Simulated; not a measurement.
A plane-wave DFT run (scalar-relativistic PAW potentials unless the input names others): input and command.

```yaml
crystal:
  lattice:
    - [-3.7456068637, 0.0, 0.0]
    - [-1.8728034318, -3.2437906965, 0.0]
    - [0.0, 0.0, 16.3840666543]
  atoms:
    - { symbol: Ga, position: [0.3333333333, 0.3333333333, 0.1757799495] }
    - { symbol: Ga, position: [0.6666666667, 0.6666666667, 0.6757799495] }
    - { symbol: Ga, position: [0.3333333333, 0.3333333333, 0.3242200505] }
    - { symbol: Ga, position: [0.6666666667, 0.6666666667, 0.8242200505] }
    - { symbol: Se, position: [0.3333333333, 0.3333333333, 0.6041925173] }
    - { symbol: Se, position: [0.6666666667, 0.6666666667, 0.1041925173] }
    - { symbol: Se, position: [0.3333333333, 0.3333333333, 0.8958074827] }
    - { symbol: Se, position: [0.6666666667, 0.6666666667, 0.3958074827] }
basis:
  ecutwfc: 420
kpoints:
  mp_grid: { grid: [8, 8, 2] }
hamiltonian:
  xc: pbesol
scf:
  occupations: { method: fixed }
  max_iter: 60
output:
  forces: true
  eigenvalues: true
  stress: true
```

```bash
dft run input.yaml --threads 2 --pin off --max-ram 5120MiB --backend cpu --events-out ev --progress --plain --runs-dir out
```

Abridged log:
```
Basis set: ecut = 420 eV, 3883 PW (Γ), exchange–correlation on 54×54×240 points (8 copies of the dense FFT grid, shifted against one another)
Bands: 70, of which v1, the nominal top of the filled ones, is band 58 counted from 1 (57 counted from 0)
Symmetry: 24 space group operations
k-points: 20 of 128
SCF iter   1: F=—  HF=-36674.094840 eV  |F-HF|=—  |Δ(HF+E_count)|=         —  Δρ=3.00e-3  dr2=2.76e-2  ethr=1.77e-3  ⟨swp⟩=4.6  Hψ=4570  notcnv=0  defer=192
SCF iter   2: F=—  HF=-36674.086705 eV  |F-HF|=—  |Δ(HF+E_count)|=   8.14e-3  Δρ=1.23e-3  dr2=3.17e-3  ethr=2.38e-5  ⟨swp⟩=3.0  Hψ=2815  notcnv=0  defer=200
SCF iter   3: F=—  HF=-36674.086656 eV  |F-HF|=—  |Δ(HF+E_count)|=   4.96e-5  Δρ=5.90e-4  dr2=7.88e-4  ethr=2.73e-6  ⟨swp⟩=2.0  Hψ=1294  notcnv=0  defer=140
automatic band count: iteration 3 solves 67 bands in place of 70: the levels show a gap, and the empty bands left out lie too high to hold charge; the band table lists the bands solved (type scf.n_extra_bands for more)
SCF iter   4: F=—  HF=-36674.086787 eV  |F-HF|=—  |Δ(HF+E_count)|=   1.31e-4  Δρ=1.65e-4  dr2=5.24e-5  ethr=6.79e-7  ⟨swp⟩=2.0  Hψ=2048  notcnv=0  defer=140
SCF iter   5: F=—  HF=-36674.086781 eV  |F-HF|=—  |Δ(HF+E_count)|=   5.92e-6  Δρ=6.40e-5  dr2=9.91e-6  ethr=4.51e-8  ⟨swp⟩=2.0  Hψ=2010  notcnv=0  defer=90
SCF iter   6: F=—  HF=-36674.086787 eV  |F-HF|=—  |Δ(HF+E_count)|=   6.32e-6  Δρ=1.68e-5  dr2=8.61e-7  ethr=8.54e-9  ⟨swp⟩=2.0  Hψ=2010  notcnv=0  defer=90
SCF iter   7: F=-36674.086788 eV  HF=-36674.086788 eV  |F-HF|=1.43e-8  |Δ(HF+E_count)|=   9.59e-7  Δρ=3.55e-6  dr2=3.58e-8  ethr=8.62e-11  ⟨swp⟩=8.8  Hψ=6724  notcnv=0
SCF 1 converged in 7 iterations: F = -36674.086788 eV  dr2 = 3.58e-8
SCF converged after 7 iterations
Free energy (F): -36674.086788 eV
Harris-Foulkes:  -36674.086788 eV  (|F-HF|=1.43e-8)
Internal energy: -36674.086788 eV  (E = F + TS)
E sigma→0 (E₀):  -36674.086788 eV
Fermi energy:    6.904751 eV
--- Forces (eV/Å), atoms counted from 1 ---
  atom   1  Ga     0.00000000     0.00000000    -0.00311100
  atom   2  Ga     0.00000000     0.00000000    -0.00311100
  atom   3  Ga     0.00000000     0.00000000     0.00311100
  atom   4  Ga     0.00000000     0.00000000     0.00311100
  atom   5  Se     0.00000000     0.00000000     0.00276745
  atom   6  Se     0.00000000     0.00000000     0.00276745
  atom   7  Se     0.00000000     0.00000000    -0.00276745
  atom   8  Se     0.00000000     0.00000000    -0.00276745
--- Stress (GPa, compression-positive) ---
        0.019716       0.000000       0.000000
        0.000000       0.019716       0.000000
        0.000000       0.000000      -0.012614
  P = ⅓ Tr σ = 0.0089 GPa (0.089 kbar)
```

One setting here is unusual or wrong in general: fixed occupations typed without regard to the gap (scf.occupations: {"method": "gaussian", "width": 0.05} → {"method": "fixed"}). For this cell it did little harm to the result: the run converged in 7 SCF iterations (reference: 7) with an energy at zero smearing within 0.01 meV/atom of the reference's, pressure 0.01 GPa, largest force 0.003 eV/Å, gap on the mesh 1.06 eV. A reference run from the same start on usual settings converged with pressure 0.01 GPa, largest force 0.003 eV/Å, gap on the mesh 1.06 eV.

Time: 5 s on 2 threads of Intel(R) Xeon(R) CPU @ 2.80GHz (Skylake/Cascade Lake) (shared host), peak memory 0.66 GiB.